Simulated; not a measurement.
System: Pb2Au (parent space group No. 140, strained and rattled), 6 atoms in the cell.

The calculation used an electronic-structure code, PBE, all-electron LAPW, point nucleus.

k-mesh 3×2×2 Γ-centred; Fermi–Dirac smearing of 0.15 eV; no spin polarisation; no spin–orbit coupling.

```
Pb Au
1.0
    -0.06865   -0.07368    5.62319
    -3.67846    3.61282    2.80834
    -3.69199   -3.70003    2.90376
Pb Au
4 2
Cartesian
  -4.4196 -2.5350 4.6869
  -3.0209 1.1518 4.6553
  -3.1191 -1.2532 7.5167
  -4.4061 2.4264 7.4587
  -5.6015 -0.0722 6.1024
  -5.7127 -0.1146 8.7737
```

**Question.** Would the cell expand or shrink if it were free to relax?

**Answer.** The pressure is 5.60 GPa, so at these settings the cell is compressed and would expand.

**Question.** Which atom feels the largest force? Give all forces.

**Answer.** Au6, 1.386 eV/Å.

```
atom  Fx (eV/Å)  Fy (eV/Å)  Fz (eV/Å)
 Pb1     -0.005      0.335      0.007
 Pb2     -0.614     -0.378     -0.146
 Pb3     -0.086     -0.116     -0.095
 Pb4      0.072     -0.199     -0.048
 Au5      0.309     -0.130     -0.974
 Au6      0.324      0.487      1.257
```

The k-mesh is coarse, so these values belong to this mesh and can lie far from the converged ones. Spin–orbit coupling is left out, which matters for 6p elements such as Tl, Pb and Bi.
